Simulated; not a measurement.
## PbO (Litharge): the effect of exact exchange

PbO (Litharge):

```
Pb O
1.0
     3.99000    0.00000    0.00000
     0.00000    3.99000    0.00000
     0.00000    0.00000    5.01000
Pb O
2 2
Direct
  0.50000 0.00000 0.76000
  0.00000 0.50000 0.24000
  0.50000 0.50000 0.00000
  0.00000 0.00000 0.00000
```

Alike in all runs:

* Program: an electronic-structure code
* Task: single point
* Functional: HSE06 form with a typed share of exact exchange
* Potentials or basis: built-in PAW
* Cutoff: 420 eV (not typed: the program's choice for these potentials)
* k mesh: 4 × 4 × 3
* Occupations: fermi-dirac, width 0.05 eV
* Spin: no spin polarisation

```tsv
exact exchange	gap on the mesh (eV)	pressure (GPa)	largest force (eV/Å)
0.05	1.28	2.2	0.15
0.1	1.41	1.4	0.27
0.15	?	?	?
0.2	1.68	-0.1	0.53
0.25	1.82	-0.9	0.65
0.3	1.97	-1.6	0.77
0.4	2.26	-3.1	1.00
0.5	2.56	-4.5	1.23
```

Problem. What does the run with exact exchange 0.15 give?

Solution. gap on the mesh 1.54 eV; pressure 0.6 GPa; largest force 0.40 eV/Å.

Worked out: A straight line through the other rows of the gap on the mesh, of slope 2.85 eV per unit of exact exchange, gives 1.55 eV, against the run's 1.54. A straight line through the other rows of the pressure, of slope -14.9 GPa per unit of exact exchange, gives 0.7 GPa, against the run's 0.6. A straight line through the other rows of the largest force, of slope 2.41 eV/Å per unit of exact exchange, gives 0.40 eV/Å, against the run's 0.40.

Caveats: odd divisions of the mesh miss points on the zone boundary, where band edges often lie, so the gap on the mesh can be too wide; spin-orbit coupling is left out, which as a rule narrows the gap of such compounds by several tenths of an eV; the PAW data sets come from PBE, with cores solved anew for the run's functional, which leaves a small shift of forces and pressure; the thresholds are loose for stress; forces of over 1 eV/Å show positions far from the minimum, so gaps and moduli don't describe the material at rest (some runs).

A k mesh can miss the band edges.

Cost: 8 timed runs behind this (inputs of 4 atoms) took 9 to 21 s of wall time each (median 14 s), on 2 threads of AMD EPYC 9R45 (Zen 5) or Intel Xeon 6975P-C (Granite Rapids). Launch command: `dft run input.yaml --threads 2 --pin off --max-ram 5632MiB --backend cpu --events-out ev --progress --plain --runs-dir out`. The hosts were shared, so the times are rough. The program was a development build.
